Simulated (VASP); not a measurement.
Here is a VASP 6.6.1 calculation.

Contents of INCAR:

```
SYSTEM = TaS2
ALGO = Normal
EDIFF = 1E-6
EDIFFG = -0.01
ENCUT = 600
GGA = PS
IBRION = 2
ISIF = 3
ISMEAR = -1
IVDW = 12
LASPH = .True.
LCHARG = .False.
LREAL = .False.
LWAVE = .False.
NELM = 80
NSW = 40
PREC = Accurate
SIGMA = 0.05
```

The input KPOINTS:

```
k-points
0
Gamma
  9 9 3
  0 0 0
```

The input POSCAR:

```
TaS2
1.0
    3.3385202152      0.0000000000      0.0000000000
   -1.6692601076      2.8912433174      0.0000000000
    0.0000000000      0.0000000000     12.5510734900
Ta S
2 4
Direct
    0.0000000000      0.0000000000      0.7500000000
    0.0000000000      0.0000000000      0.2500000000
    0.3333333333      0.6666666667      0.3734672200
    0.6666666667      0.3333333333      0.8734672200
    0.6666666667      0.3333333333      0.6265327800
    0.3333333333      0.6666666667      0.1265327800
```

Potentials or basis: VASP PAW PBE potentials, release 64 (Ta_pv, S).

The run is started by

```bash
$ cat potpaw_PBE.64/Ta_pv/POTCAR potpaw_PBE.64/S/POTCAR > POTCAR
$ mpirun -np 1 vasp_std > vasp.out
```

Estimate the relaxed cell.

a = 3.260 Å, b = 3.260 Å, c = 11.249 Å, α = 90.00°, β = 90.00°, γ = 120.00°.

Predict the space group after relaxing (to 0.05 Å).

P6_3/mmc (No. 194).

What does it give for the band gap on the k mesh?

None (metal or under the smearing width).

Stress tensor (GPa, compression positive):
```
-0.02  0.00  0.00
 0.00 -0.02  0.00
 0.00  0.00  0.09
```

Caveat: the PAW data sets were made with another functional, which shifts forces and pressure a little. The run has no spin-orbit coupling, so splittings on Ta are missing.

Cost: the PBEsol+D3(BJ) cell relaxation behind this (6 atoms in its input) took 10 min of wall time on one MPI rank of Intel Xeon Platinum 8559C (Emerald Rapids). The host was shared with other jobs.
